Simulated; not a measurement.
## Relaxing Ga2SbAs

Level of theory: DFT r2SCAN, scalar-relativistic, plane waves, PAW. Settings: 500 eV cutoff, 12×12×12 k-mesh, Gaussian smearing of 0.10 eV, no spin polarisation.

What was changed in Ga2AsP: P → Sb on all its sites, cell and atoms relaxed.

Command:

```bash
dft run input.yaml --threads 2 --pin off --max-ram 5120MiB --backend cpu --events-out ev --progress --plain --runs-dir out
```

Input:

```yaml
crystal:
  lattice:
    - [2.0888494534, 1.2059977942, 6.8327912016]
    - [-2.0888494534, 1.2059977942, 6.8327912016]
    - [0.0, -2.4119955884, 6.8327912016]
  atoms:
    - { symbol: Ga, position: [1.0050237716, 1.0050237716, 1.0050237716] }
    - { symbol: Ga, position: [0.4953043621, 0.4953043621, 0.4953043621] }
    - { symbol: Sb, position: [0.6248540858, 0.6248540858, 0.6248540858] }
    - { symbol: As, position: [0.1248177704, 0.1248177704, 0.1248177704] }
basis:
  ecutwfc: 500
kpoints:
  mp_grid: { grid: [12, 12, 12] }
hamiltonian:
  xc: r2scan
scf:
  occupations: { method: gaussian, width: 0.1 }
output:
  forces: true
  stress: true
  eigenvalues: true
relax:
  adjacent_minimum: "off"
  f_tol: 0.01
  max_steps: 60
  cell: { stress_tol: 0.1 }
```

F is the free energy. Steps run on the plane waves of an earlier cell, but the last one, and at times one on the way, on a freshly chosen basis, so a repeated geometry can differ a little in energy.

Steps:

```tsv
step	F − F(1) (eV)	largest force component (eV/Å)	V (Å³/atom)	P (GPa)
1	0.0000	0.012	25.819	-0.06
2	-0.0001	0.014	25.786	0.03
3	-0.0001	0.002	25.795	0.00
4	0.0000	0.002	25.795	0.00
```

Relaxed structure:

```cif
data_structure
_symmetry_space_group_name_H-M 'P 1'
_symmetry_Int_Tables_number 1
_cell_length_a 7.2409
_cell_length_b 7.2409
_cell_length_c 7.2409
_cell_angle_alpha 33.531
_cell_angle_beta 33.531
_cell_angle_gamma 33.531
_cell_volume 103.18
loop_
_atom_site_label
_atom_site_type_symbol
_atom_site_fract_x
_atom_site_fract_y
_atom_site_fract_z
_atom_site_occupancy
Ga1 Ga 0.00497 0.00497 0.00497 1
Ga2 Ga 0.49534 0.49534 0.49534 1
Sb1 Sb 0.62489 0.62489 0.62489 1
As1 As 0.12480 0.12480 0.12480 1
```

It takes space group R3m (No. 160, trigonal). Conventional cell: a = 4.177 Å, b = 4.177 Å, c = 20.482 Å, α = 90.00°, β = 90.00°, γ = 120.00°. Ga (site symmetry 3m) is surrounded by 1 As at 2.45 Å and 3 Sb at 2.59 Å. Around Ga (site symmetry 3m) lie 3 As at 2.53 Å and 1 Sb at 2.65 Å. Sb (site symmetry 3m) has 4 Ga at 2.59 to 2.65 Å as nearest neighbours. As (site symmetry 3m) is surrounded by 4 Ga at 2.45 to 2.53 Å.

The run converged. Time: 4.1 min on 2 threads of AMD EPYC 7R43 64-Core Processor (Zen 3), on a shared host, peak memory 1.1 GiB.